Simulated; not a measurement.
Input file of a DFT run on K2Se with the program:

```yaml
crystal:
  lattice:
    - [0.0, 3.8558784282, 3.8558784282]
    - [3.8558784282, 0.0, 3.8558784282]
    - [3.8558784282, 3.8558784282, 0.0]
  atoms:
    - { symbol: K, position: [0.25, 0.25, 0.25] }
    - { symbol: K, position: [0.75, 0.75, 0.75] }
    - { symbol: Se, position: [0.0, 0.0, 0.0] }
basis:
  ecutwfc: 420
  ecutrho_ratio: 4
kpoints:
  mp_grid: { grid: [8, 8, 8] }
hamiltonian:
  xc: pbe
scf:
  occupations: { method: gaussian, width: 0.05 }
output:
  forces: true
  stress: true
  eigenvalues: true
```

Launched as:
```sh
dft run input.yaml --threads 2 --pin off --max-ram 2662MiB --backend cpu --events-out ev --progress --plain --runs-dir out
```

The chain of runs began from a cell as deposited in COD, expanded in volume.

**Question.** What will the run give?

**Answer.** Pressure 0.2 GPa, gap on the mesh 2.12 eV (PBE, scalar-relativistic).

**Question.** About how long does the run take on 2 threads of Arm Neoverse V2, on a shared host, and how much memory does it need?

**Answer.** About 1.6 s, with a peak of 0.38 GiB.

The output:

```
Pseudopotentials: kind: paw
Pseudopotential: K, paw, valence charge 9, recommended cutoff 420 eV (normal), K.paw
Pseudopotential: Se, paw, valence charge 16, recommended cutoff 420 eV (normal), Se.paw
Crystal: 3 atoms, lattice volume = 114.657 Å³
Basis set: ecut = 420 eV, 2229 PW (Γ), exchange–correlation on 80×80×80 points (8 copies of the dense FFT grid, shifted against one another)
Bands: 21, of which v1, the nominal top of the filled ones, is band 17 counted from 1 (16 counted from 0)
Symmetry: 48 space group operations
Space group: Fm-3m (ITA 225), of the structure as read, at distance tolerance 4.9e-5 Å
k-points: 29 of 512
Initial density: superposition of atomic densities (neutral atoms: chi_scale 0, normalization atom), corrected by the library's trained network
Initial wavefunctions: pseudopotential atomic-orbital guess
Functional: x = pbe(κ = 0.804, μ = 0.21951), c = pbe(β = 0.06672)
```

SCF trace (energy estimate counted from the last row):
| iteration | ΔE (eV) | density residual (eV) |
| --- | --- | --- |
| 1 | -1.2e-03 | 3.45e-4 |
| 2 | 2.6e-05 | 1.21e-4 |
| 3 | 3.7e-05 | 1.06e-5 |
| 4 | -1.0e-06 | 2.60e-6 |
| 5 | 0.000 | 6.58e-7 |
| 6 | 0.000 | 2.97e-9 |

```
SCF 1 converged in 6 iterations: F = -8547.973891 eV  dr2 = 2.97e-9
SCF converged after 6 iterations
Free energy (F): -8547.973891 eV
E sigma→0 (E₀):  -8547.973891 eV
Fermi energy:    3.792615 eV
--- Per-component energies (eV) ---
  E_band       = -648.559592
  E_kinetic    = 627.724549
  E_local      = -4300.855562  (includes V_loc(G=0)·N_el)
  E_nonlocal   = -570.570800
  E_hartree    = 1931.569238
  E_xc         = -375.535377
  E_vxc        = -429.260729  (∫ρ·V_xc dr)
  E_paw        = -3474.986189  (= ΣΔE_a)
  E_vpaw       = 161.264927  (= ΣTr[D̂ρ^β])
  E_aug_tail   = -0.000600  (compensation charges beyond the density's cutoff)
  E_ewald      = -2385.319149
  E_smearing   =  0.000000  (= −TS)
--- Forces (eV/Å), atoms counted from 1 ---
  atom   1  K      0.00000000     0.00000000     0.00000000
  atom   2  K      0.00000000     0.00000000     0.00000000
  atom   3  Se     0.00000000     0.00000000     0.00000000
--- Stress (GPa, compression-positive) ---
        0.220091       0.000000       0.000000
        0.000000       0.220091       0.000000
        0.000000       0.000000       0.220091
  P = ⅓ Tr σ = 0.2201 GPa (2.201 kbar)
```

Kohn–Sham gaps of semilocal functionals lie under measured ones, often by a third or more.
